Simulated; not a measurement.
Formation energy of LuP5

Level of theory: DFT, PBE, scalar-relativistic, no spin polarisation; plane waves to 420 eV with PAW datasets, Γ-centred 6×4×6 mesh, 0.05 eV Gaussian smearing. The datasets are the program's generated set soft_2.

The chain of runs began from a structure of the Materials Project database, expanded in volume; all values here are this work's own. Such entries can be computed or ordered models and not known phases.

It takes space group P2_1/m (No. 11, monoclinic). Conventional cell: a = 4.907 Å, b = 9.324 Å, c = 5.297 Å, α = 90.00°, β = 102.40°, γ = 90.00°. Lu (site symmetry m) is surrounded by 8 P at 2.87 to 2.99 Å. Around P (site symmetry m) lie 2 P at 2.22 Å. P (site symmetry 1) has 3 P at 2.18 to 2.22 Å as nearest neighbours. P (site symmetry 1) has 2 P at 2.18 to 2.22 Å as nearest neighbours. (Shells end 15 % past the nearest neighbour.)

The elements were computed in their standard states with the same datasets, cutoff and functional. Total energies depend on the potentials used, so only differences within one code and one set of settings carry meaning.

Energy of the relaxed cell (12 atoms, smearing extrapolated to zero): -37027.923 eV. Elements, in eV/atom: Lu -14732.426, P -755.674.

Q: What is the formation energy?

A: [-37027.923 − (2 × -14732.426 + 10 × -755.674)] / 12 = -0.53 eV/atom, or -51 kJ per mole of atoms.

The value is for 0 K, without zero-point energy. A negative value shows stability against the elements alone, not against other compounds or structures.

For elements this heavy, spin–orbit coupling would shift levels and gaps; it isn't included here.

Timing: the PBE single point behind this (12 atoms in its input) needed 1.7 min of wall time on 4 threads of Arm Neoverse V1, with a peak memory of 2.1 GiB. The command was `dft run input.yaml --threads 4 --pin off --max-ram 8192MiB --backend cpu --events-out ev --progress --plain --runs-dir out`. The host was shared, and the program was a development build.
